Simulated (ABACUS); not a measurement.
# TiClO (Pmmn) in ABACUS: further runs

Runs on TiClO. Level: PBE. Tasks: single point.

Everything below comes from runs of ABACUS 3.10.1. Logs are shortened: lines on timing, memory, paths and dates and some standing lists are left out, and cuts for length are marked.

## Step 1: The crystal as given

It takes space group Pmmn (No. 59, orthorhombic). Conventional cell: a = 3.380 Å, b = 3.790 Å, c = 8.030 Å, α = 90.00°, β = 90.00°, γ = 90.00°. Ti (site symmetry mm2) is surrounded by 2 O at 1.95 Å. Cl (site symmetry mm2) has 2 Ti at 2.32 Å as nearest neighbours. Around O (site symmetry mm2) lie 2 Ti at 1.95 Å.

## Step 2: Single point, PBE

File INPUT:

```
INPUT_PARAMETERS
suffix              TiClO
calculation         scf
basis_type          lcao
pseudo_dir          ./
orbital_dir         ./
latname             so
symmetry            1
dft_functional      pbe
ecutwfc             100
pseudo_rcut         7
nspin               1
nbands              30
ks_solver           genelpa
smearing_method     fd
smearing_sigma      0.00367493
scf_thr             1e-07
scf_nmax            100
mixing_type         broyden
mixing_beta         0.7
cal_force           1
cal_stress          1
out_mul             1
```

File STRU:

```
ATOMIC_SPECIES
Ti 47.8670 Ti.upf
Cl 35.4500 Cl.upf
O 15.9990 O.upf

NUMERICAL_ORBITAL
Ti_confined-atom_7au_3s2p2d1f.orb
Cl_confined-atom_7au_2s2p1d.orb
O_confined-atom_6au_2s2p1d.orb

LATTICE_CONSTANT
6.3872743012

LATTICE_PARAMETERS
1.1213017751 2.3757396450

ATOMIC_POSITIONS
Direct

Ti
0.0
2
0.5000000000 0.0000000000 0.8780000000 1 1 1
0.0000000000 0.5000000000 0.1220000000 1 1 1

Cl
0.0
2
0.0000000000 0.0000000000 0.6800000000 1 1 1
0.5000000000 0.5000000000 0.3200000000 1 1 1

O
0.0
2
0.0000000000 0.0000000000 0.0650000000 1 1 1
0.5000000000 0.5000000000 0.9350000000 1 1 1
```

File KPT:

```
K_POINTS
0
Gamma
6 5 3 0 0 0
```

Potentials or basis: PseudoDojo NC SR 0.4.1 PBE standard, DZP LCAO (the cutoffs set its grid).

On the command line:

```bash
$ OMP_NUM_THREADS=1 mpirun -np 4 abacus > log
```

running log:

```text
ABACUS v3.10.1

               Atomic-orbital Based Ab-initio Computation at UStc

 ------------------------------------------------------------------------------------

 READING GENERAL INFORMATION
                           global_out_dir = OUT.TiClO/
                           global_in_card = INPUT
                               pseudo_dir = ./
                              orbital_dir = ./
                                    DSIZE = 4
                                    GSIZE = 1

 READING UNITCELL INFORMATION
                                    ntype = 3
                  lattice constant (Bohr) = 6.38727
              lattice constant (Angstrom) = 3.38

 READING ATOM TYPE 1
                               atom label = Ti
                      L=0, number of zeta = 3
                      L=1, number of zeta = 2
                      L=2, number of zeta = 2
                      L=3, number of zeta = 1
             number of atom for this type = 2

 READING ATOM TYPE 2
                               atom label = Cl
                      L=0, number of zeta = 2
                      L=1, number of zeta = 2
                      L=2, number of zeta = 1
             number of atom for this type = 2

 READING ATOM TYPE 3
                               atom label = O
                      L=0, number of zeta = 2
                      L=1, number of zeta = 2
                      L=2, number of zeta = 1
             number of atom for this type = 2

                        TOTAL ATOM NUMBER = 6
DIRECT COORDINATES
    atom                   x                   y                   z     mag                  vx                  vy                  vz
taud_Ti1            0.5000000000        0.0000000000        0.8780000000  0.0000        0.0000000000        0.0000000000        0.0000000000
taud_Ti2            0.0000000000        0.5000000000        0.1220000000  0.0000        0.0000000000        0.0000000000        0.0000000000
taud_Cl1            0.0000000000        0.0000000000        0.6800000000  0.0000        0.0000000000        0.0000000000        0.0000000000
taud_Cl2            0.5000000000        0.5000000000        0.3200000000  0.0000        0.0000000000        0.0000000000        0.0000000000
taud_O1            0.0000000000        0.0000000000        0.0650000000  0.0000        0.0000000000        0.0000000000        0.0000000000
taud_O2            0.5000000000        0.5000000000        0.9350000000  0.0000        0.0000000000        0.0000000000        0.0000000000

                          Volume (Bohr^3) = 694.174
                             Volume (A^3) = 102.866

 Lattice vectors: (Cartesian coordinate: in unit of a_0)
                   +1                  +0                  +0
                   +0             +1.1213                  +0
                   +0                  +0            +2.37574
 Reciprocal vectors: (Cartesian coordinate: in unit of 2 pi/a_0)
                   +1                  -0                  +0
                   -0           +0.891821                  -0
                   +0                  -0           +0.420922
 The esolver type has been set to : ksdft_lcao

                PAO radial cut off (Bohr) = 7

 Read in pseudopotential file is Ti.upf
                     pseudopotential type = NC
          exchange-correlation functional = PBE
                 nonlocal core correction = 1
                        valence electrons = 12
                                     lmax = 2
                           number of zeta = 4
                     number of projectors = 6
                           L of projector = 0
[... 5 lines left out ...]
                PAO radial cut off (Bohr) = 7

 Read in pseudopotential file is Cl.upf
                     pseudopotential type = NC
          exchange-correlation functional = PBE
                 nonlocal core correction = 1
                        valence electrons = 7
                                     lmax = 2
                           number of zeta = 2
                     number of projectors = 6
                           L of projector = 0
[... 5 lines left out ...]
                PAO radial cut off (Bohr) = 7

 Read in pseudopotential file is O.upf
                     pseudopotential type = NC
          exchange-correlation functional = PBE
                 nonlocal core correction = 1
                        valence electrons = 6
                                     lmax = 2
                           number of zeta = 2
                     number of projectors = 5
                           L of projector = 0
                           L of projector = 0
                           L of projector = 1
                           L of projector = 1
                           L of projector = 2
     initial pseudo atomic orbital number = 36

 SETUP THE ELECTRONS NUMBER
            electron number of element Ti = 12
      total electron number of element Ti = 24
            electron number of element Cl = 7
      total electron number of element Cl = 14
             electron number of element O = 6
       total electron number of element O = 12
            AUTOSET number of electrons:  = 50
                           occupied bands = 25
                                   NLOCAL = 104
                                   NBANDS = 30
                                   NBANDS = 30
                                   NLOCAL = 104

%%%%%%%%%%%%%%%%%%%%%%%%%%%%%%%%%%%%%%%%%%%%%%%%%%%%%%%%%%%%%%%%%%%%%%%%%%%%%%%%%%%%%%%%%%%%%%%%%%%%%%%%%%
 Warning: the number of valence electrons in pseudopotential > 4 for Ti: [Ar] 3d2 4s2
[... 65 lines left out ...]
                                       C4 = 0
                                       C6 = 0
                                       S1 = 2
                                       S3 = 0
                                       S4 = 0
                                       S6 = 0
                              POINT GROUP = C_2v
                                       C2 = 3
                                       C3 = 0
                                       C4 = 0
                                       C6 = 0
                                       S1 = 3
                                       S3 = 0
                                       S4 = 0
                                       S6 = 0
               POINT GROUP IN SPACE GROUP = D_2h

 SETUP K-POINTS
                                    nspin = 1
                   Input type of k points = Monkhorst-Pack(Gamma)
                                   nkstot = 90
                       right hand lattice = 1
(for reciprocal lattice: )
                             BRAVAIS TYPE = 8
                     BRAVAIS LATTICE NAME = 08. Orthorhombic P(simple)
                                    ibrav = 8
                       right hand lattice = 1
(for k-lattice: )
                             BRAVAIS TYPE = 8
                     BRAVAIS LATTICE NAME = 08. Orthorhombic P(simple)
                                    ibrav = 8
                       right hand lattice = 1
                        ROTATION MATRICES = 8
                               nkstot_ibz = 24
K-POINTS REDUCTION ACCORDING TO SYMMETRY
     IBZ    DIRECT_X    DIRECT_Y    DIRECT_Z  WEIGHT  ibz2bz
       1  0.00000000  0.00000000  0.00000000  0.0111       0
       2  0.16666667  0.00000000  0.00000000  0.0222       1
       3  0.33333333  0.00000000  0.00000000  0.0222       2
       4  0.50000000  0.00000000  0.00000000  0.0111       3
       5  0.00000000  0.20000000  0.00000000  0.0222       6
       6  0.16666667  0.20000000  0.00000000  0.0444       7
[... 16 lines left out ...]
      23  0.33333333  0.40000000  0.33333333  0.0889      44
      24  0.50000000  0.40000000  0.33333333  0.0444      45

                               nkstot now = 24
[... K-POINTS DIRECT COORDINATES: 24 rows ...]

           k-point number in this process = 24
       minimum distributed K point number = 24
[... stars of the k points ...]

[... K-POINTS CARTESIAN COORDINATES: 24 rows ...]

[... K-POINTS DIRECT COORDINATES: 24 rows ...]

 SETUP PLANE WAVES FOR WAVE FUNCTIONS
     energy cutoff for wavefunc (unit:Ry) = 100
              fft grid for wave functions = [ 45, 45, 100 ]
                    number of plane waves = 14059
                         number of sticks = 413

 PARALLEL PW FOR WAVE FUNCTIONS
     PROC   COLUMNS(POT)             PW
        1            103           3515
        2            104           3518
        3            103           3513
        4            103           3513
 --------------- sum -------------------
        4            413          14059

 SET NONLOCAL PSEUDOPOTENTIAL PROJECTORS
 SET NONLOCAL PSEUDOPOTENTIAL PROJECTORS
 SET NONLOCAL PSEUDOPOTENTIAL PROJECTORS
 max number of nonlocal projetors among all species is 6

 -------------------------------------------
 SELF-CONSISTENT
 -------------------------------------------

 SETUP SEARCHING RADIUS FOR PROGRAM TO SEARCH ADJACENT ATOMS
                  longest orb rcut (Bohr) = 7
   longest nonlocal projector rcut (Bohr) = 1.78
                     search radius (Bohr) = 17.6
              searching radius is (Bohr)) = 17.6
         searching radius unit is (Bohr)) = 6.39
                         PeriodicBoundary = 1
                        Radius(unit:lat0) = 2.75
                                   glayer = [ 4, 4, 3 ]
                             glayer_minus = [ 3, 3, 2 ]

Find the coordinate range of the input atom(unit:lat0).
                                  min_tau = [ -3, -3.36, -4.6 ]
                                  max_tau = [ 3.5, 3.92, 6.97 ]
                                BoxNumber = [ 7, 7, 5 ]

 SETUP EXTENDED REAL SPACE GRID FOR GRID INTEGRATION
                          real space grid = [ 45, 45, 100 ]
                 big cell numbers in grid = [ 9, 9, 20 ]
             meshcell numbers in big cell = [ 5, 5, 5 ]
                        extended fft grid = [ 10, 9, 10 ]
                dimension of extened grid = [ 30, 28, 41 ]
                            UnitCellTotal = 60
              Atom number in sub-FFT-grid = 6
    Local orbitals number in sub-FFT-grid = 104
                                ParaV.nnr = 52896
                                 init_chg = atomic

 LCAO ALGORITHM --------------- ION=   1  ELEC=   1--------------------------------

 Density error is 0.10219717011
----------------------------------------------------------
     Energy           Rydberg                 eV
----------------------------------------------------------
 E_KohnSham     -369.1941752378      -5023.1444516450
 E_Harris       -365.2022849756      -4968.8319982875
 E_Fermi        0.6243234368         8.4943561357
----------------------------------------------------------
[... 124 lines left out ...]
 Density error is 4.1178251503e-08
----------------------------------------------------------
     Energy           Rydberg                 eV
----------------------------------------------------------
 E_KohnSham     -369.8000587850      -5031.3879202111
 E_KS(sigma->0) -369.7985140515      -5031.3669030333
 E_Harris       -369.8000587116      -5031.3879192123
 E_band         -38.4584868602       -523.2545577566
 E_one_elec     -302.3557868575      -4113.7615245361
 E_Hartree      168.7602130457       2296.1004931160
 E_xc           -69.7191341250       -948.5774837263
 E_Ewald        -166.4822613812      -2265.1073707091
 E_entropy(-TS) -0.0030894670        -0.0420343556
 E_descf        0.0000000000         0.0000000000
 E_exx          0.0000000000         0.0000000000
 E_Fermi        0.6081678105         8.2745475635
----------------------------------------------------------

 charge density convergence is achieved
 final etot is -5031.3879202 eV
 EFERMI = 8.2745475635 eV

 STATE ENERGY(eV) AND OCCUPATIONS    NSPIN == 1
 1/24 kpoint (Cartesian) = 0.0000 0.0000 0.0000 (2929 pws)
       1       -50.2763      0.0222222
       2       -50.2470      0.0222222
       3       -26.8142      0.0222222
       4       -26.7195      0.0222222
       5       -26.5025      0.0222222
       6       -26.4720      0.0222222
[... 182 lines left out ...]
      29        8.94581    1.31320e-07
      30        9.12890    3.37332e-09

[... levels at 18 further k points ...]

 correction force for each atom along direction 1 is -2.79028e-07
 correction force for each atom along direction 2 is 1.02640e-07
 correction force for each atom along direction 3 is 4.48367e-07
------------------------------------------------------------------------------------------
 TOTAL-FORCE (eV/Angstrom)
------------------------------------------------------------------------------------------
                       Ti1         0.0000000000         0.0000000000         1.7507453861
                       Ti2         0.0000000000         0.0000000000        -1.7507453861
                       Cl1         0.0000000000         0.0000000000        -1.4690453458
                       Cl2         0.0000000000         0.0000000000         1.4690453458
                        O1         0.0000000000         0.0000000000        -0.0915979304
                        O2         0.0000000000         0.0000000000         0.0915979304
------------------------------------------------------------------------------------------

----------------------------------------------------------------
 TOTAL-STRESS (KBAR)
----------------------------------------------------------------
         1.0541518186         0.0000000000         0.0000000000
         0.0000000000        12.4635729924         0.0000000000
         0.0000000000         0.0000000000        71.0066945030
----------------------------------------------------------------
 TOTAL-PRESSURE: 28.174806 KBAR

 --------------------------------------------
 !FINAL_ETOT_IS -5031.3879202111102131 eV
 --------------------------------------------
```

Wall time 13 s (4 MPI ranks of Intel Xeon Platinum 8375C at 2.90GHz (Ice Lake), shared host); peak memory 0.52 GiB.

What came out:

| Property | Result |
| --- | --- |
| Free energy | -5031.3879 eV |
| Pressure | 2.8 GPa |
| Largest force | 1.751 eV/Å |
| Band gap on the k mesh | none (metal or under the smearing width) |
| Mulliken charges | Ti +0.92; Cl -0.31; O -0.61 e |

Forces on the atoms (eV/Å):
```
Ti   0.000  0.000  1.751
Ti   0.000  0.000 -1.751
Cl   0.000  0.000 -1.469
Cl   0.000  0.000  1.469
O    0.000  0.000 -0.092
O    0.000  0.000  0.092
```

Stress tensor (GPa, compression positive):
```
0.11 0.00 0.00
0.00 1.25 0.00
0.00 0.00 7.10
```

Caveat: the atomic orbitals were generated for these runs and aren't a published set; Mulliken charges move with the basis; the cell's inner coordinates are idealised or old, which leaves forces on the atoms; this functional lacks dispersion, which binds the layers, so the pressure and a relaxed spacing across them are unreliable; the basis of atomic orbitals isn't converged, which shifts pressures, moduli and gaps; semilocal functionals often make such compounds metallic where correlation or magnetic order opens a gap, which also shifts bond lengths.

## Step 3: Single point, PBE (cell strained by +0.03 along c)

INPUT is that of step 2.

Edit STRU of step 2 so:

```diff
@@ -14,3 +14,3 @@
 LATTICE_PARAMETERS
-1.1213017751 2.3757396450
+1.1213017751 2.4470118343
```

KPT is that of step 2.

Potentials or basis: PseudoDojo NC SR 0.4.1 PBE standard, DZP LCAO (the cutoffs set its grid).

On the command line:

```bash
$ OMP_NUM_THREADS=1 mpirun -np 4 abacus > log
```

Wall time 13 s (4 MPI ranks of Intel Xeon Platinum 8375C at 2.90GHz (Ice Lake), shared host); peak memory 0.52 GiB.

Results (log left out):

```yaml
Free_energy: -5031.4826 eV
Pressure: -0.1 GPa
Largest_force: 1.440 eV/Å
Band_gap_on_the_k_mesh: none (metal or under the smearing width)
Mulliken_charges: Ti +0.94; Cl -0.31; O -0.62 e
```

Forces on the atoms (eV/Å):
```
Ti   0.000  0.000  1.440
Ti   0.000  0.000 -1.440
Cl   0.000  0.000 -0.864
Cl   0.000  0.000  0.864
O    0.000  0.000 -0.208
O    0.000  0.000  0.208
```

Stress tensor (GPa, compression positive):
```
-2.74  0.00  0.00
 0.00 -0.47  0.00
 0.00  0.00  2.81
```

Levels at points of the mesh, in eV from the Fermi level:
```tsv
k point	band 21	band 22	band 23	band 24	band 25	band 26	band 27	band 28	band 29	band 30
(0.00, 0.00, 0.00)	-4.43	-4.25	-4.22	-3.75	-0.57	-0.33	-0.16	0.41	1.26	1.41
(0.50, 0.00, 0.00)	-4.41	-4.41	-4.06	-4.06	0.01	0.01	0.73	0.73	0.83	0.83
```

Caveat: the atomic orbitals were generated for these runs and aren't a published set; Mulliken charges move with the basis; the cell's inner coordinates are idealised or old, which leaves forces on the atoms; this functional lacks dispersion, which binds the layers, so the pressure and a relaxed spacing across them are unreliable; the basis of atomic orbitals isn't converged, which shifts pressures, moduli and gaps; semilocal functionals often make such compounds metallic where correlation or magnetic order opens a gap, which also shifts bond lengths.

(Continued in part 2 of 2.)
